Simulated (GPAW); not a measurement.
Here is a GPAW 26.7.0 calculation.

Contents of run.py:

```python
import json
import numpy as np
from ase import Atoms
from ase.constraints import FixSymmetry
from ase.filters import FrechetCellFilter
from ase.io import read, write
from ase.optimize import BFGS
from phonopy import Phonopy
from phonopy.structure.atoms import PhonopyAtoms
from gpaw import GPAW, PW

atoms = read('POSCAR')

calc = GPAW(mode=PW(600),
            xc='PBE',
            kpts={'size': (6, 6, 2), 'gamma': True},
            occupations={'name': 'fermi-dirac', 'width': 0.05},
            nbands=30,
            convergence={'density': 1e-06, 'eigenstates': 1e-09},
            maxiter=150,
            txt='gpaw.txt')
atoms.calc = calc
atoms.set_constraint(FixSymmetry(atoms))
BFGS(FrechetCellFilter(atoms), trajectory='relax.traj', logfile='-').run(fmax=0.005, steps=40)
atoms.set_constraint()
energy = atoms.get_potential_energy()
forces = atoms.get_forces()
stress = atoms.get_stress()
calc.write('gs.gpw')
write('result.traj', atoms)
print('Cell:', atoms.cell.cellpar().round(4))
print(atoms.get_scaled_positions().round(5))

def force_constants(scale):
    unit = PhonopyAtoms(symbols=atoms.get_chemical_symbols(), cell=atoms.cell[:] * scale**(1 / 3),
                        scaled_positions=atoms.get_scaled_positions())
    ph = Phonopy(unit, supercell_matrix=np.diag([1, 1, 1]), primitive_matrix=np.eye(3), symprec=1e-4)
    ph.generate_displacements(distance=0.01)
    forces = []
    for i, sc in enumerate(ph.supercells_with_displacements):
        a = Atoms(sc.symbols, cell=sc.cell, scaled_positions=sc.scaled_positions, pbc=True)
        c = GPAW(mode=PW(510),
                 xc='PBE',
                 kpts={'size': (6, 6, 2), 'gamma': True},
                 occupations={'name': 'fermi-dirac', 'width': 0.05},
                 nbands=30,
                 convergence={'density': 1e-06, 'eigenstates': 1e-09},
                 maxiter=150,
                 txt=f'disp-{scale:.3f}-{i:02d}.txt')
        a.calc = c
        f = a.get_forces()
        forces.append(f - f.mean(axis=0))
        print(f'displacement {i}: drift', f.mean(axis=0).round(5), flush=True)
    ph.forces = forces
    ph.produce_force_constants()
    ph.symmetrize_force_constants()
    return ph

qpoints = [[0.0, 0.0, 0.0]]
results = {}
for scale in [1.0]:
    ph = force_constants(scale)
    ph.run_qpoints(qpoints)
    nu = ph.qpoints.frequencies * 33.35641  # THz to cm^-1
    results[f'{scale:.3f}'] = nu.tolist()
    for qp, f in zip(qpoints, nu):
        print(scale, np.round(qp, 4), f.round(2))
json.dump(results, open('phonons.json', 'w'))
```

POSCAR

```
GeS2
1.0
    3.4873495500      0.0000000000      0.0000000000
    0.0000000000      3.4873495500      0.0000000000
    0.0000000000      0.0000000000     11.3804262100
Ge S
2 4
Direct
    0.5000000000      0.5000000000      0.0000000000
    0.0000000000      0.0000000000      0.5000000000
    0.5000000000      0.0000000000      0.1234563400
    0.5000000000      0.0000000000      0.6234563400
    0.0000000000      0.5000000000      0.3765436600
    0.0000000000      0.5000000000      0.8765436600
```

Potentials or basis: GPAW PAW data sets (gpaw-data 1.2.1), pw.

Launch:

```console
$ OMP_NUM_THREADS=1 python run.py
```

(1) What does it give for the highest phonon frequency at Γ, LO-TO splitting left out?

(2) What does it give for the space group after relaxing (to 0.05 Å)?

Answers

(1) 452 cm⁻¹.

(2) P4_2/nmc (No. 137).

Caveat: the LO-TO splitting is left out.

Run time: the PBE phonon run behind this took 14 min (wall time) on one thread of Intel Xeon Platinum 8488C (Sapphire Rapids). The host was shared with other jobs, which can slow a run.
